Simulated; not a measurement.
Runs of the program on InSe. It takes space group R3m (No. 160, trigonal). Conventional cell: a = 4.000 Å, b = 4.000 Å, c = 25.320 Å, α = 90.00°, β = 90.00°, γ = 120.00°. In (site symmetry 3m) is surrounded by 3 Se at 2.63 Å and 1 In at 2.82 Å. In (site symmetry 3m) has 3 Se at 2.64 Å and 1 In at 2.82 Å as nearest neighbours. Se (site symmetry 3m) is surrounded by 3 In at 2.63 Å. Se (site symmetry 3m) is surrounded by 3 In at 2.64 Å.

```tsv
task	level	potentials or basis	spin	fixed moment (μB)	cell	k mesh	cutoff (eV)	smearing	search for lower states	basis error allowed	mesh quality	gap on the mesh (eV)	pressure (GPa)	moment (μB)	largest force (eV/Å)
single point	PBE	all-electron LAPW, scalar-relativistic	off	-	as given	3 × 3 × 3	239	fermi-dirac 0.03 eV	-	0.003 eV/atom	coarse	(b)	3.6	-	0.33
density of states	r2SCAN	all-electron LAPW, Dirac moment of small components	collinear, ferromagnetic start	-	as given	8 × 8 × 8	251	fermi-dirac 0.1 eV	-	0.002 eV/atom	not flagged	0.88	(a)	0.00	0.24
relaxation of the atoms	PBE+D4	all-electron LAPW, scalar-relativistic	collinear, ferromagnetic start	-	atoms relaxed from: cell strained at random at fixed volume	6 × 6 × 6	-	cold 0.05 eV	off	0.002 eV/atom	not flagged	0.46	0.2	0.00	-
band structure	PBEsol+D3(BJ)+ATM	all-electron PAW datasets made for the crystal	collinear, program default start, total moment locked	0.0	volume scaled by 1.25	8 × 8 × 8	240	gaussian 0.1 eV	off	-	not flagged	-	-	-	1.15
```

Question: Estimate the missing entries.

Answer: (a) 1.1; (b) 1.49.

Caveats: some runs use coarse meshes; spin-orbit coupling is left out, which moves the levels of the heavy elements (some runs); the starting moments weren't kept (some runs); an odd mesh through Γ misses points on the zone boundary, where band edges often lie (some runs); the total moment is fixed, so each spin has its own Fermi level (some runs).

A k mesh can miss the band edges, and the runs leave out spin-orbit coupling on In, Se.

The runs don't all hold the same shells in valence.

Timing: 4 timed runs behind this (inputs of 4 atoms) needed 7.8 s to 14 min of wall time each, on 2 threads of Arm Neoverse V2. For example: PBE single point, 7.8 s; PBE+D4 relaxation, 14 min. Launch command: `dft run input.yaml --threads 2 --pin off --max-ram 6144MiB --backend cpu --events-out ev --progress --plain --runs-dir out`. This isn't a like-for-like benchmark. The hosts were shared with other jobs. The program was a development build.
